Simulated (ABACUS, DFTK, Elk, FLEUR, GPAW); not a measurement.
# Equation of state of CaO under PBEsol

The structure is cubic, space group Fm-3m (No. 225). Conventional cell: a = 4.807 Å, b = 4.807 Å, c = 4.807 Å, α = 90.00°, β = 90.00°, γ = 90.00°. Around Ca (site symmetry m-3m) lie 6 O at 2.40 Å. O (site symmetry m-3m) has 6 Ca at 2.40 Å as nearest neighbours.

The cell is a database's computed one, not the measured one.

The cell was scaled at fixed shape and fractions and run with DFTK, PseudoDojo SR PBEsol 0.4.1 standard (PBEsol), cutoff 1143 eV; PBEsol, k mesh 10 × 10 × 10 on the cell of 2 atoms, fermi-dirac occupations of 0.05 eV, no spin polarisation, no spin-orbit coupling. Energies are those that the program minimises, any entropy of the smearing included.

```tsv
V (Å³/atom)	energy over the lowest row (meV/atom)
13.0524	5.67
13.3301	0.62
13.6078	0.00
13.8855	3.34
14.1632	10.24
14.4410	?
14.7187	33.23
```

**Question.** Fit the third-order Birch-Murnaghan form, give V0, B0 and B′, and predict the energy left open.

**Answer.** With y = (V0/V)^(2/3), E = E0 + (9 V0 B0/16) [(y - 1)³ B′ + (y - 1)² (6 - 4y)]. Least squares through the rows shown give V0 = 13.5091 Å³/atom, E0 = -0.26 meV, B0 = 115.6 GPa (1 eV/Å³ = 160.218 GPa) and B′ = 4.40, with a largest miss of 0.01 meV. At V = 14.4410 the form with these constants gives 20.31 meV; the run gave 20.31 meV an atom. Other set-ups at this level, from all their volumes (Å³/atom, GPa): ABACUS, PseudoDojo NC SR 0.4.1 PBEsol standard, plane waves: V0 13.509, B0 115.6; Elk, all-electron APW+lo, large basis: V0 13.539, B0 115.3; FLEUR, all-electron, FLAPW: V0 13.539, B0 115.7; GPAW, PAW data sets generated for this functional: V0 13.639, B0 115.

Wall-clock times with 2 atoms in the input: PBEsol equation of state in GPAW, 2.3 min on one thread. Time covers all that its run computed. The hosts were shared with other jobs, which can slow a run.
